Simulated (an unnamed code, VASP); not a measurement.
**Two plane-wave programs on Si2S**

```
Si S
1.0
     3.42370    0.00000    0.00000
    -1.71185    2.96501    0.00000
     0.00000    0.00000    9.61858
Si S
4 2
Cartesian
  1.7119 0.9883 8.9161
  0.0000 1.9767 4.1068
  1.7119 0.9883 5.5118
  0.0000 1.9767 0.7025
  0.0000 0.0000 7.2139
  0.0000 0.0000 2.4046
```

Alike in both runs: functional PBE; k mesh 12 × 12 × 4; occupations gaussian, width 0.1 eV; no spin polarisation.

The unnamed code relaxed the structure, and its values are those at the end. VASP's run is a single point on that final structure, the one shown.

|  | VASP | unnamed code |
| --- | --- | --- |
| version | VASP 6.6.1 | unnamed code |
| potentials or method | VASP PAW PBE potentials, release 64 (Si, S) | scalar-relativistic, plane waves, PAW |
| plane-wave cutoff (eV) | 520 | 420 |
| valence electrons in the cell | 28 | 28 |

The unnamed code gave:

```
gap on the k mesh at the Fermi level (eV) : none
pressure (GPa)                            : 0.0
rms of the force components (eV/Å)        : 0.004
```

Q: What did VASP give for the same quantities?

A: gap on the k mesh at the Fermi level (eV): none; pressure (GPa): 0.0; rms of the force components (eV/Å): 0.007.

A gap of «none» marks a metal or a gap that the smearing closes.

Cost of the runs:

|  | unnamed code | VASP |
| --- | --- | --- |
| wall time | 27 s | not given |
| run on | 1 thread | 1 core |
| processor | Intel Xeon at 2.7 GHz | Intel Xeon 6975P-C (Granite Rapids) |
| launch command | `dft run input.yaml --threads 1 --pin off --max-ram 2560MiB --backend cpu --events-out ev --progress --plain --runs-dir out` | `mpirun -np 1 vasp_std > vasp.out` |

Each run was timed once on a host shared with other jobs, which can slow it. The unnamed code's time covers its whole relaxation, of 5 steps. The unnamed code was a development build.
